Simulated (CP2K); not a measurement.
# CuTe (Pmmn) in CP2K: equation of state

How stiff is CuTe in PBEsol, and what volume does it want? The cell is scaled to several volumes.

Program: CP2K 2026.2. These are calculated values, not measurements. Logs are shortened: lines on timing, memory, paths and dates and some standing lists are left out, and cuts for length are marked.

## (1) The crystal as given

Symmetry: Pmmn, No. 59, orthorhombic system. The conventional cell has a = 3.155 Å, b = 4.092 Å, c = 6.956 Å, α = 90.00°, β = 90.00°, γ = 90.00°. Te (site symmetry mm2) has 4 Cu at 2.60 to 2.76 Å as nearest neighbours. Cu (site symmetry mm2) is surrounded by 4 Te at 2.60 to 2.76 Å and 4 Cu at 2.67 Å.

## (2) Single point, PBEsol, 22.45 Å³/atom

File cute_eos.inp:

```
&GLOBAL
  PROJECT cute_eos
  RUN_TYPE ENERGY_FORCE
  PRINT_LEVEL LOW
&END GLOBAL
&FORCE_EVAL
  METHOD QS
  STRESS_TENSOR ANALYTICAL
  &DFT
    BASIS_SET_FILE_NAME BASIS_MOLOPT_UZH
    POTENTIAL_FILE_NAME POTENTIAL_UZH
    &MGRID
      CUTOFF 450
      REL_CUTOFF 60
      NGRIDS 4
    &END MGRID
    &QS
      METHOD GPW
      EPS_DEFAULT 1.0E-10
    &END QS
    &KPOINTS
      SCHEME MONKHORST-PACK 8 7 4
      GAMMA_CENTERED T
      SYMMETRY T
      SYMMETRY_BACKEND SPGLIB
    &END KPOINTS
    &SCF
      SCF_GUESS ATOMIC
      EPS_SCF 1.0E-6
      MAX_SCF 100
      ADDED_MOS 20
      CHOLESKY OFF
      EPS_EIGVAL 1.0E-7
      &DIAGONALIZATION ON
        ALGORITHM STANDARD
      &END DIAGONALIZATION
      &MIXING ON
        METHOD BROYDEN_MIXING
        ALPHA 0.4
        BETA 1.5
        NBUFFER 8
      &END MIXING
      &SMEAR ON
        METHOD FERMI_DIRAC
        ELECTRONIC_TEMPERATURE [K] 580.226
      &END SMEAR
    &END SCF
    &XC
      &XC_FUNCTIONAL
        &GGA_X_PBE_SOL
        &END GGA_X_PBE_SOL
        &GGA_C_PBE_SOL
        &END GGA_C_PBE_SOL
      &END XC_FUNCTIONAL
    &END XC
    &PRINT
      &KPOINTS ON
      &END KPOINTS
      &MULLIKEN ON
      &END MULLIKEN
      &MO ON
        ENERGIES T
        OCCUPATION_NUMBERS T
        &EACH
          QS_SCF 0
        &END EACH
        ADD_LAST NUMERIC
      &END MO
    &END PRINT
  &END DFT
  &SUBSYS
    &CELL
      A 3.1550000000 0.0000000000 0.0000000000
      B 0.0000000000 4.0920000000 0.0000000000
      C 0.0000000000 0.0000000000 6.9560000000
      PERIODIC XYZ
    &END CELL
    &COORD
      SCALED
      Te  0.5000000000 0.5000000000 0.7787000000
      Te  0.0000000000 0.0000000000 0.2213000000
      Cu  0.5000000000 0.0000000000 0.5473000000
      Cu  0.0000000000 0.5000000000 0.4527000000
    &END COORD
    &KIND Te
      BASIS_SET TZVP-MOLOPT-PBE-GTH-q6
      POTENTIAL GTH-PBE-q6
    &END KIND
    &KIND Cu
      BASIS_SET TZVP-MOLOPT-PBE-GTH-q11
      POTENTIAL GTH-PBE-q11
    &END KIND
    &PRINT
      &ATOMIC_COORDINATES ON
      &END ATOMIC_COORDINATES
      &CELL ON
      &END CELL
    &END PRINT
  &END SUBSYS
  &PRINT
    &FORCES ON
    &END FORCES
    &STRESS_TENSOR ON
    &END STRESS_TENSOR
  &END PRINT
&END FORCE_EVAL
```

Potentials or basis: POTENTIAL_UZH Te GTH-PBE-q6, Cu GTH-PBE-q11; TZVP-MOLOPT-PBE-GTH basis.

On the command line:

```bash
$ OMP_NUM_THREADS=1 mpirun -n 3 cp2k.psmp -i cute_eos.inp -o cute_eos.out
```

cute_eos.out:

```text

 CP2K| version string:                                       CP2K version 2026.2
 CP2K| Input file name                                              cute_eos.inp

 GLOBAL| Force Environment number                                              1
 GLOBAL| Basis set file name                                    BASIS_MOLOPT_UZH
 GLOBAL| Potential file name                                       POTENTIAL_UZH
 GLOBAL| MM Potential file name                                     MM_POTENTIAL
 GLOBAL| Coordinate file name                                      __STD_INPUT__
 GLOBAL| Method name                                                        CP2K
 GLOBAL| Project name                                                   cute_eos
 GLOBAL| Run type                                                   ENERGY_FORCE
 GLOBAL| FFT library                                                       FFTW3
 GLOBAL| Diagonalization library                                       ScaLAPACK
 GLOBAL| Cholesky decomposition library                                ScaLAPACK
 GLOBAL| DGEMM library                                                      BLAS
 GLOBAL| Direct generalized diagonalization requested                          F
 GLOBAL| Matrix multiplication library                                 ScaLAPACK
 GLOBAL| Global print level                                                  LOW
 GLOBAL| Total number of message passing processes                             3
 GLOBAL| Number of threads for this process                                    1
 GLOBAL| CPU model name                                                  UNKNOWN

 CELL| Volume [angstrom^3]:                                            89.803769
 CELL| Vector a [angstrom]:       3.155     0.000     0.000   |a| =     3.155000
 CELL| Vector b [angstrom]:       0.000     4.092     0.000   |b| =     4.092000
 CELL| Vector c [angstrom]:       0.000     0.000     6.956   |c| =     6.956000
 CELL| Angle (b,c), alpha [degree]:                                    90.000000
 CELL| Angle (a,c), beta  [degree]:                                    90.000000
 CELL| Angle (a,b), gamma [degree]:                                    90.000000
 CELL| Numerically orthorhombic:                                             YES
 CELL| Periodicity                                                           XYZ

 CELL_REF| Volume [angstrom^3]:                                        89.803769
 CELL_REF| Vector a [angstrom     3.155     0.000     0.000   |a| =     3.155000
 CELL_REF| Vector b [angstrom     0.000     4.092     0.000   |b| =     4.092000
 CELL_REF| Vector c [angstrom     0.000     0.000     6.956   |c| =     6.956000
 CELL_REF| Angle (b,c), alpha [degree]:                                90.000000
 CELL_REF| Angle (a,c), beta  [degree]:                                90.000000
 CELL_REF| Angle (a,b), gamma [degree]:                                90.000000
 CELL_REF| Numerically orthorhombic:                                         YES
 CELL_REF| Periodicity                                                       XYZ

[... 8 lines left out ...]
 TOTAL NUMBERS AND MAXIMUM NUMBERS

  Total number of            - Atomic kinds:                                   2
                             - Atoms:                                          4
                             - Shell sets:                                     4
                             - Shells:                                        34
                             - Primitive Cartesian functions:                 20
                             - Cartesian basis functions:                    116
                             - Spherical basis functions:                    102

  Maximum angular momentum of- Orbital basis functions:                        3
                             - Local part of the GTH pseudopotential:          0
                             - Non-local part of the GTH pseudopotential:      4

 MODULE QUICKSTEP: ATOMIC COORDINATES IN ANGSTROM

   Atom Kind Element         X             Y             Z       Z(eff)     Mass
      1    1 Te   52      1.577500      2.046000      5.416637   6.0000 127.6000
      2    1 Te   52      0.000000      0.000000      1.539363   6.0000 127.6000
      3    2 Cu   29      1.577500      0.000000      3.807019  11.0000  63.5460
      4    2 Cu   29      0.000000      2.046000      3.148981  11.0000  63.5460

 SCF PARAMETERS         Density guess:                                    ATOMIC
                        --------------------------------------------------------
                        max_scf:                                             100
[... 7 lines left out ...]
                        --------------------------------------------------------
                        level_shift [a.u.]:                             0.000000
                        added MOs                                        20    0
                        --------------------------------------------------------
                        Mixing method:                            BROYDEN_MIXING
[... 11 lines left out ...]
 *******************************************************************************
 BRILLOUIN| K-point scheme                                        Monkhorst-Pack
 BRILLOUIN| K-Point grid                                             8    7    4
 BRILLOUIN| Gamma-centered k-point mesh                                     ON
 BRILLOUIN| K-point symmetry accuracy                               0.100000E-05
 BRILLOUIN| K-Point point group symmetrization                                ON
 BRILLOUIN| Symmetry backend                                             SPGLIB
 BRILLOUIN| Symmetry reduction method                                    SPGLIB
 BRILLOUIN| Wavefunction type                                            COMPLEX
 BRILLOUIN| List of Kpoints [2 Pi/Bohr]                                       60
 BRILLOUIN| Number           Weight            X              Y              Z
 BRILLOUIN|     1           0.03571       -0.37500       -0.42857       -0.25000
 BRILLOUIN|     2           0.01786       -0.37500       -0.42857        0.00000
 BRILLOUIN|     3           0.01786       -0.37500       -0.42857        0.50000
 BRILLOUIN|     4           0.03571       -0.37500       -0.28571       -0.25000
 BRILLOUIN|     5           0.01786       -0.37500       -0.28571        0.00000
 BRILLOUIN|     6           0.01786       -0.37500       -0.28571        0.50000
[... 32 lines left out ...]
 BRILLOUIN|    39           0.00893        0.00000       -0.42857        0.50000
 BRILLOUIN|    40           0.01786        0.00000       -0.28571       -0.25000
 [... further k-points ...]
 *******************************************************************************

 Extrapolation method: initial_guess

 Number of electrons:                                                         34
 Number of occupied orbitals:                                                 17
 Number of molecular orbitals:                                                37

 Number of orbital functions:                                                102
 Number of independent orbital functions:                                    102

 SCF WAVEFUNCTION OPTIMIZATION

  Step     Update method      Time    Convergence         Total energy    Change
  ------------------------------------------------------------------------------
     1 NoMix/Diag. 0.40E+00    2.0     1.23976688      -111.8019860923 -1.12E+02
     2 Broy./Diag. 0.40E+00    1.8     0.09611294      -109.9867879321  1.82E+00
     3 Broy./Diag. 0.40E+00    1.8     0.04446811      -111.5072235185 -1.52E+00
     4 Broy./Diag. 0.40E+00    1.8     0.04615502      -111.6858671636 -1.79E-01
     5 Broy./Diag. 0.40E+00    1.9     0.02209423      -111.4733500014  2.13E-01
     6 Broy./Diag. 0.40E+00    1.9     0.00979449      -111.6671152780 -1.94E-01
     7 Broy./Diag. 0.40E+00    1.9     0.00457223      -111.5897745544  7.73E-02
     8 Broy./Diag. 0.40E+00    1.8     0.00149092      -111.6443146626 -5.45E-02
     9 Broy./Diag. 0.40E+00    1.8     0.00063179      -111.6353786110  8.94E-03
    10 Broy./Diag. 0.40E+00    1.8     0.00031494      -111.6497424609 -1.44E-02
    11 Broy./Diag. 0.40E+00    1.8     0.00016274      -111.6502384897 -4.96E-04
    12 Broy./Diag. 0.40E+00    1.8     0.00009277      -111.6519174588 -1.68E-03
    13 Broy./Diag. 0.40E+00    1.8     0.00002394      -111.6517315076  1.86E-04
    14 Broy./Diag. 0.40E+00    1.8     0.00001215      -111.6516089677  1.23E-04
    15 Broy./Diag. 0.40E+00    1.8     0.00000115      -111.6515823543  2.66E-05
    16 Broy./Diag. 0.40E+00    1.8     0.00000189      -111.6515783716  3.98E-06
    17 Broy./Diag. 0.40E+00    1.8     0.00000028      -111.6515765477  1.82E-06

  *** SCF run converged in    17 steps ***

  Electronic density on regular grids:        -33.9999999989        0.0000000011
  Core density on regular grids:               33.9999999942       -0.0000000058
  Total charge density on r-space grids:       -0.0000000047
  Total charge density g-space grids:          -0.0000000047

  Overlap energy of the core charge distribution:               0.00000001826809
  Self energy of the core charge distribution:               -164.65970427195302
  Core Hamiltonian energy:                                     51.40308052153466
  Hartree energy:                                              20.37857870195613
  Exchange-correlation energy:                                -18.77312121698365
  Electronic entropic energy:                                  -0.00041030043358
  Fermi energy:                                                 0.19188145708840

  Total energy:                                              -111.65157654769712
  Total energy (extrapolated to T->0):                       -111.65137139748033

 MO| EIGENVALUES AND OCCUPATION NUMBERS FOR K POINT 1
 MO|
 MO|  Index      Eigenvalue [a.u.]        Eigenvalue [eV]             Occupation
 MO|      1              -0.205330              -5.587315               2.000000
 MO|      2              -0.200746              -5.462589               2.000000
 MO|      3               0.001175               0.031980               2.000000
 MO|      4               0.001250               0.034003               2.000000
 MO|      5               0.039275               1.068735               2.000000
 MO|      6               0.047167               1.283470               2.000000
[... 29 lines left out ...]
 MO|     36               0.902610              24.561267               0.000000
 MO|     37               0.959703              26.114841               0.000000
 MO| Sum:                                                              36.000000
[... 556 lines left out ...]
 MO|     36               0.923655              25.133919               0.000000
 MO|     37               0.961058              26.151713               0.000000
 MO| Sum:                                                              36.000000
 MO| E(Fermi):            0.191881 a.u.          5.221360 eV

 [... the levels of further k-points ...]

 !-----------------------------------------------------------------------------!
                     Mulliken Population Analysis

 #  Atom  Element  Kind  Atomic population                           Net charge
       1     Te       1          5.884512                              0.115488
       2     Te       1          5.884492                              0.115508
       3     Cu       2         11.115497                             -0.115497
       4     Cu       2         11.115499                             -0.115499
 # Total charge                             34.000000                 -0.000000

 !-----------------------------------------------------------------------------!

 ENERGY| Total FORCE_EVAL ( QS ) energy [hartree]           -111.651576476683076

 FORCES| Atomic forces [hartree/bohr]
 FORCES|   Atom     x               y               z               |f|
 FORCES|      1 -5.44314016E-12 -2.66014005E-11  1.18823779E-03   1.18823779E-03
 FORCES|      2  3.13818559E-11  3.01742173E-11 -1.18619414E-03   1.18619414E-03
 FORCES|      3  3.91478390E-11  2.12192790E-09 -1.44506912E-03   1.44506912E-03
 FORCES|      4  2.54365281E-09 -2.69067051E-09  1.68017713E-03   1.68017713E-03
 FORCES| Sum     2.60873937E-09 -5.65169796E-10  2.37151659E-04
 FORCES| Total atomic force                                       2.37151659E-04

 STRESS| Analytical stress tensor [bar]
 STRESS|                        x                   y                   z
 STRESS|      x       -7.29464694965E+03  -6.23362281384E-04  -3.65317918403E-04
 STRESS|      y       -6.23362281384E-04  -1.36949657108E+04   4.32815982683E-04
 STRESS|      z       -3.65317918403E-04   4.32815982683E-04   5.85501696040E+03
 STRESS| 1/3 Trace                                            -5.04486523336E+03
 STRESS| Determinant                                           5.84915842153E+11

 STRESS| Eigenvectors and eigenvalues of the analytical stress tensor [bar]
 STRESS|                        1                   2                   3
 STRESS| Eigenvalues  -1.36949657108E+04  -7.29464694965E+03   5.85501696040E+03
 STRESS|      x           0.000000097396      1.000000000000     -0.000000027782
 STRESS|      y           1.000000000000     -0.000000097396      0.000000022139
 STRESS|      z          -0.000000022139      0.000000027782      1.000000000000
```

Run time: 37 s. Hardware: 3 MPI ranks of Arm Neoverse V2, shared host.

The run converged, but a check on its numbers failed (symmetry, net force, bounds or a known fault of this set-up), so they aren't taken as properties of the crystal.

Caveat: with these potentials and basis sets, volumes of gold and of layered tellurides can stand 1.5 % and more from those of plane-wave programs; the potentials were made for another functional, which shifts forces and pressure; this functional lacks dispersion, which binds the layers, so the pressure and a relaxed spacing across them are unreliable; the basis of atomic orbitals isn't converged, which shifts pressures, moduli and gaps.

## (3) Single point, PBEsol, 22.00 Å³/atom (volume scaled by 0.98)

cute_eos.inp: that of step 2 with these lines changed.

```diff
@@ -11,2 +11,3 @@
     POTENTIAL_FILE_NAME POTENTIAL_UZH
+    WFN_RESTART_FILE_NAME previous-RESTART.kp
     &MGRID
@@ -27,3 +28,3 @@
     &SCF
-      SCF_GUESS ATOMIC
+      SCF_GUESS RESTART
       EPS_SCF 1.0E-6
@@ -72,5 +73,5 @@
     &CELL
-      A 3.1550000000 0.0000000000 0.0000000000
-      B 0.0000000000 4.0920000000 0.0000000000
-      C 0.0000000000 0.0000000000 6.9560000000
+      A 3.1338248653 0.0000000000 0.0000000000
+      B 0.0000000000 4.0645360852 0.0000000000
+      C 0.0000000000 0.0000000000 6.9093140296
       PERIODIC XYZ
```

Potentials or basis: POTENTIAL_UZH Te GTH-PBE-q6, Cu GTH-PBE-q11; TZVP-MOLOPT-PBE-GTH basis.

On the command line:

```bash
$ OMP_NUM_THREADS=1 mpirun -n 3 cp2k.psmp -i cute_eos.inp -o cute_eos.out
```

It took 39 s on 3 MPI ranks of Arm Neoverse V2, shared host.

The run converged, but a check on its numbers failed (symmetry, net force, bounds or a known fault of this set-up), so they aren't taken as properties of the crystal.

Caveat: with these potentials and basis sets, volumes of gold and of layered tellurides can stand 1.5 % and more from those of plane-wave programs; the potentials were made for another functional, which shifts forces and pressure; this functional lacks dispersion, which binds the layers, so the pressure and a relaxed spacing across them are unreliable; the basis of atomic orbitals isn't converged, which shifts pressures, moduli and gaps.

## (4) Single point, PBEsol, 22.90 Å³/atom (volume scaled by 1.02)

cute_eos.inp: that of step 3 with these lines changed.

```diff
@@ -73,5 +73,5 @@
     &CELL
-      A 3.1338248653 0.0000000000 0.0000000000
-      B 0.0000000000 4.0645360852 0.0000000000
-      C 0.0000000000 0.0000000000 6.9093140296
+      A 3.1758946487 0.0000000000 0.0000000000
+      B 0.0000000000 4.1191001275 0.0000000000
+      C 0.0000000000 0.0000000000 7.0020675677
       PERIODIC XYZ
```

On the command line:

```bash
$ OMP_NUM_THREADS=1 mpirun -n 3 cp2k.psmp -i cute_eos.inp -o cute_eos.out
```

Run time: 38 s. Hardware: 3 MPI ranks of Arm Neoverse V2, shared host.

The run converged, but a check on its numbers failed (symmetry, net force, bounds or a known fault of this set-up), so they aren't taken as properties of the crystal.

Caveat: with these potentials and basis sets, volumes of gold and of layered tellurides can stand 1.5 % and more from those of plane-wave programs; the potentials were made for another functional, which shifts forces and pressure; this functional lacks dispersion, which binds the layers, so the pressure and a relaxed spacing across them are unreliable; the basis of atomic orbitals isn't converged, which shifts pressures, moduli and gaps.

## (5) Single point, PBEsol, 21.55 Å³/atom (volume scaled by 0.96)

cute_eos.inp: that of step 4 with these lines changed.

```diff
@@ -73,5 +73,5 @@
     &CELL
-      A 3.1758946487 0.0000000000 0.0000000000
-      B 0.0000000000 4.1191001275 0.0000000000
-      C 0.0000000000 0.0000000000 7.0020675677
+      A 3.1123596378 0.0000000000 0.0000000000
+      B 0.0000000000 4.0366959233 0.0000000000
+      C 0.0000000000 0.0000000000 6.8619884756
       PERIODIC XYZ
```

On the command line:

```bash
$ OMP_NUM_THREADS=1 mpirun -n 3 cp2k.psmp -i cute_eos.inp -o cute_eos.out
```

Run time: 42 s. Hardware: 3 MPI ranks of Arm Neoverse V2, shared host.

The run converged, but a check on its numbers failed (symmetry, net force, bounds or a known fault of this set-up), so they aren't taken as properties of the crystal.

Caveat: with these potentials and basis sets, volumes of gold and of layered tellurides can stand 1.5 % and more from those of plane-wave programs; the potentials were made for another functional, which shifts forces and pressure; this functional lacks dispersion, which binds the layers, so the pressure and a relaxed spacing across them are unreliable; the basis of atomic orbitals isn't converged, which shifts pressures, moduli and gaps.

(Part 1 of 2 ends here.)
